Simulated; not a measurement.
Write the native input for the program that does the following.

| Quantity | Value |
| --- | --- |
| Task | single point |
| Functional | PBE |
| Potentials or basis | built-in PAW |
| Cutoff | 420 eV (not typed: the program's choice for these potentials) |
| k mesh | 9 × 9 × 7 |
| Occupations | gaussian, width 0.023 eV |
| Spin | no spin polarisation |

The system is CdO2.

```xyz
3
Lattice="3.4762 0.0000 0.0000 -1.7381 3.0105 0.0000 0.0000 0.0000 4.1481" Properties=species:S:1:pos:R:3 pbc="T T T"
Cd    0.0000    0.0000    0.0000
O     0.0000    2.0070    1.0130
O     1.7381    1.0035    3.1350
```

The cell comes from a database or a generator and needn't be the stable form of this composition.

The input as run:

input.yaml

```yaml
crystal:
  lattice:
    - [3.4762295762, 0.0, 0.0]
    - [-1.7381147881, 3.0105031223, 0.0]
    - [0.0, 0.0, 4.148076]
  atoms:
    - { symbol: Cd, position: [0.0, 0.0, 0.0] }
    - { symbol: O, position: [0.3333333333, 0.6666666667, 0.244219] }
    - { symbol: O, position: [0.6666666667, 0.3333333333, 0.755781] }
hamiltonian:
  xc: pbe
  pseudopotentials: { kind: paw }
kpoints:
  mp_grid: { grid: [9, 9, 7] }
scf:
  occupations: { method: gaussian, width: 0.023 }
output:
  forces: true
  stress: true
  eigenvalues: true
```

Potentials or basis: built-in PAW.

Launch:

```sh
$ dft run input.yaml --threads 2 --pin off --max-ram 5632MiB --backend cpu --events-out ev --progress --plain --runs-dir out
```

It gave:

- Pressure: -5.5 GPa
- Largest force: 0.064 eV/Å
- Band gap on the k mesh: none (metal or under the smearing width)

Caveat: the pressure holds a Pulay correction of +0.6 GPa for the finite cutoff.

Run time: 1.5 s on 2 threads of Arm Neoverse V1 (shared host), peak memory 0.33 GiB.
